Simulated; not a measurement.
## YB2: stiffness from a series of strains

```yaml
crystal:
  lattice:
    - [3.30420, 0.00000, 0.00000]
    - [-1.65210, 2.86152, 0.00000]
    - [0.00000, 0.00000, 3.84650]
  atoms:
    - { symbol: Y, position: [0.00000, 0.00000, 0.00000] }
    - { symbol: B, position: [0.33333, 0.66667, 0.50000] }
    - { symbol: B, position: [0.66667, 0.33333, 0.50000] }
```

Atom numbers follow the list: Y1, B2, B3.

The geometry is COD entry 1510853, unchecked; take it as a test cell.

Spin polarisation is left out, and whether a magnetic state lies lower isn't shown here.

All numbers below come from an electronic-structure code, DFT, PBEsol, all-electron LAPW, scalar-relativistic.

Sampling and basis: a Γ-centred 11×11×9 k mesh, Fermi–Dirac smearing of 0.03 eV, basis error target 1 meV/atom, no spin polarisation.

The strain is applied along the Cartesian axes of the cell as listed (γ is the engineering shear, twice εxy = εyz = εzx). Fractional coordinates are held (clamped ions).

σ is the change of stress from the unstrained cell, whose pressure is -4.05 GPa (positive in compression); in σ tension is positive, so slopes are stress–strain coefficients at that pressure. In a metal the k mesh adds noise.

Only quantities that a quadratic follows smoothly over the whole series are listed; rougher ones are left out.

| γ | σxy (GPa) | σyz (GPa) |
| --- | --- | --- |
| -0.0200 | -3.41 | -3.22 |
| -0.0100 | -1.68 | -1.60 |
| 0.0000 | 0.00 | 0.00 |
| 0.0200 | 3.35 | 3.16 |

Problem. Fit the series and read off the stiffness at zero strain.

Solution. Least-squares fits y = p0 + p1 x + p2 x² to the rows give σxy (GPa): p1 = 169, p2 = -91; σyz (GPa): p1 = 159, p2 = -77.

Problem. One run, at γ = 0.0100, is withheld. Predict its row.

Solution. The fits give 1.69, 1.59; the run gave 1.67, 1.58.

Timing: 5 timed runs behind this (inputs of 3 atoms) took 26 s to 3.3 min of wall time each (median 3.1 min), on one thread of Arm Neoverse N1 or Arm Neoverse V1. Launch command: `dft run input.yaml --threads 1 --pin off --max-ram 4096MiB --backend cpu --events-out ev --progress --plain --runs-dir out`. The hosts were shared, so the times are rough. The program was a development build.
